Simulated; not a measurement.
Input of a run:

The input input.yaml:

```yaml
crystal:
  lattice:
    - [4.15045226, 0.0, 0.0]
    - [0.0, 4.15045226, 0.0]
    - [0.0, 0.0, 5.96197231]
  atoms:
    - { symbol: Cd, position: [0.0, 0.0, 0.0] }
    - { symbol: Se, position: [0.5, 0.0, 0.27392259] }
    - { symbol: Se, position: [0.0, 0.5, 0.72607741] }
    - { symbol: Zn, position: [0.5, 0.5, 0.5] }
hamiltonian:
  xc: { exchange: pbe, correlation: pbe, exx: { coeff: 0.2, omega: 0.2 } }
  pseudopotentials: { kind: paw }
kpoints:
  mp_grid: { grid: [4, 4, 3] }
scf:
  occupations: { method: fermi_dirac, width: 0.05 }
output:
  forces: true
  stress: true
  eigenvalues: true
  write_density: true
  write_potential: true
  elf: true
  volumetric_format: npy
```

Potentials or basis: built-in PAW.

Command:

```sh
$ dft run input.yaml --threads 2 --pin off --max-ram 5632MiB --backend cpu --events-out ev --progress --plain --runs-dir out
```

Task: Predict the pressure.

Result: 0.8 GPa.

Task: Predict the largest force.

Result: 0.083 eV/Å.

Task: Estimate the band gap on the k mesh.

Result: 1.60 eV, direct.

Forces on the atoms (eV/Å):
```
Cd   0.000  0.000  0.000
Se   0.000  0.000 -0.083
Se   0.000  0.000  0.083
Zn   0.000  0.000  0.000
```

Caveat: odd divisions of the mesh miss points on the zone boundary, where band edges often lie, so the gap on the mesh can be too wide; the PAW data sets come from PBE, with cores solved anew for the run's functional, which leaves a small shift of forces and pressure; the thresholds are loose for stress.

Run time: a run of the calculation behind this (4 atoms in its input) took 86 s of wall time on 2 threads of Intel Xeon at 2.7 GHz, with a peak memory of 1.8 GiB. The host was shared, and the program was a development build.
